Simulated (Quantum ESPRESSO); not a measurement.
## TiPbO3: zone-centre phonons and dielectric response under several settings

```
CELL_PARAMETERS angstrom
3.96905 0.00000 0.00000
0.00000 3.96905 0.00000
0.00000 0.00000 3.96905
ATOMIC_POSITIONS crystal
Pb 0.00000 0.00000 0.00000
Ti 0.50000 0.50000 0.50000
O 0.00000 0.50000 0.50000
O 0.50000 0.50000 0.00000
O 0.50000 0.00000 0.50000
```

Measurements of this composition are mostly on another form, of space group No. 99.

All runs used Quantum ESPRESSO 7.5; k mesh 6 × 6 × 6, shifted; no spin polarisation; occupations smeared at first, fixed for the response.

```tsv
level	potentials	geometry	cutoff (eV)	volume (Å³/atom)	pressure (GPa)	lowest optical mode without the field (cm⁻¹)	highest optical mode without the field (cm⁻¹)	highest mode with the field (cm⁻¹)	ε∞ (mean)	Born charge of atom 1 (e)
PBE	PseudoDojo 0.4.1 SR PBE standard	relaxed cell	1143	12.46	0.0	182i	463	634	8.35	3.84
LDA	GBRV 1.5 LDA	relaxed cell	612	11.73	0.1	134i	510	695	8.51	3.92
PBEsol	GBRV 1.5 PBEsol	relaxed cell	612	12.04	0.0	149i	487	668	8.51	3.90
PBEsol	PseudoDojo 0.4.1 SR PBEsol standard	given cell, atoms relaxed	1143	12.51	?	?	?	?	?	?
AM05	PseudoDojo 0.4.1 SR PBE standard	given cell, atoms relaxed	1143	12.51	-6.1	205i	447	612	8.49	3.86
```

Q: What stands in the row left open?

A: Pressure -6.9 GPa; lowest optical mode without the field 198i cm⁻¹; highest optical mode without the field 449 cm⁻¹; highest mode with the field 615 cm⁻¹; ε∞ 8.53; Born charge of atom 1 3.85 e.

Values marked i are imaginary: the cell is unstable against those modes at that level, or the meshes are too thin.

Caveats: some modes are imaginary; the cell is more than 3 GPa from zero pressure, which shifts response properties (some runs); the potentials were made for another functional, which shifts forces and pressure (some runs).

For the row left open. Caveat: some modes are imaginary; the cell is more than 3 GPa from zero pressure, which shifts response properties.

Wall times: LDA phonon run, 11 min; AM05 phonon run, 15 min; PBEsol phonon run (2 runs), 11 to 26 min each; PBE phonon run, 21 min. They ran on one thread of various Arm Neoverse and Intel Xeon processors. This isn't a like-for-like benchmark. The hosts were shared with other jobs, which can slow a run.
